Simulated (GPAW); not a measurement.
Runs of GPAW 26.7.0 on Zn. It takes space group Im-3m (No. 229, cubic). The conventional cell has a = 3.138 Å, b = 3.138 Å, c = 3.138 Å, α = 90.00°, β = 90.00°, γ = 90.00°. Around Zn (site symmetry m-3m) lie 8 Zn at 2.72 Å. This isn't the form of Zn at room conditions, which is hcp.

| level | gap on the mesh (eV) | pressure (GPa) | relaxed volume (Å³/atom) |
| --- | --- | --- | --- |
| PBEsol+D3 | none | 0.0 | 13.67 |
| PBEsol+D4 | none | 0.0 | (b) |
| PBEsol+D3(BJ)+ATM | none | 0.0 | 13.69 |
| PBEsol | none | -0.1 | 14.24 |
| PBEsol+D3(BJ) | none | 0.0 | (a) |

Alike in all rows: task relaxation of cell and atoms; potentials or basis PAW data sets generated in the run's folder for this functional, pw; no spin polarisation; cell relaxed; k mesh 12 × 12 × 12; cutoff (eV) 600; smearing fermi-dirac 0.05 eV.

Task: Estimate the missing entries.

Result: (a) 13.54; (b) 13.88.

Caveats: the real-space grid changes only in steps as the cell moves; pairwise dispersion overbinds metals, which lowers pressure and volume (some runs).

A gap of «none» marks a metal or a gap under the smearing width.

Timing: 5 timed runs behind this took 28 to 38 s of wall time each (median 34 s), on one thread of Arm Neoverse V2. For example: PBEsol cell relaxation, 28 s; PBEsol+D3(BJ) cell relaxation, 34 s; PBEsol+D3 cell relaxation, 34 s; PBEsol+D4 cell relaxation, 38 s. Each time covers all that its run computed. The hosts were shared with other jobs, which can slow a run.
